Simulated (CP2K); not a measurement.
Runs of CP2K 2026.2 on MoPt. Symmetry: P-6m2, No. 187, hexagonal system. The conventional cell has a = 2.821 Å, b = 2.821 Å, c = 4.527 Å, α = 90.00°, β = 90.00°, γ = 120.00°. Around Pt (site symmetry -6m2) lie 6 Mo at 2.79 Å and 6 Pt at 2.82 Å. Mo (site symmetry -6m2) is surrounded by 6 Pt at 2.79 Å and 6 Mo at 2.82 Å. The cell comes from a database or a generator and needn't be the stable form of this composition.

```tsv
level	cutoff of the non-local correlation (Ry)	gap on the mesh (eV)	pressure (GPa)
PBEsol	-	none	(b)
rev-vdW-DF2	300	none	-3.7
LDA	-	none	-13.5
vdW-DF2	300	none	19.5
RPBE	-	none	(a)
```

Alike in all rows: task single point; potentials or basis POTENTIAL_UZH Pt GTH-PBE-q18, Mo GTH-PBE-q14; TZVP-MOLOPT-PBE-GTH basis; no spin polarisation; cell as given; k mesh 11 × 11 × 6; smearing fermi-dirac 0.05 eV.

Task: Estimate the missing entries.

Result: (a) 2.4; (b) -9.5.

Caveats: the potentials were made for another functional, which shifts forces and pressure; the basis of atomic orbitals isn't converged, which shifts pressures, moduli and gaps.

A k mesh can miss the band edges, and the runs leave out spin-orbit coupling on Mo, Pt.

A gap of «none» marks a metal or a gap under the smearing width.

Runs at the PBE level aren't shown here.

Wall time of the runs with 2 atoms in the input: vdW-DF2 single point, 84 s; PBEsol single point, 84 s; RPBE single point, 1.7 min; LDA single point, 1.7 min; rev-vdW-DF2 single point, 2.1 min. They ran on one thread of Intel Xeon 6975P-C (Granite Rapids). Launch command: `OMP_NUM_THREADS=1 cp2k.psmp -i mopt_scf.inp -o mopt_scf.out`. This isn't a like-for-like benchmark. The hosts were shared with other jobs.
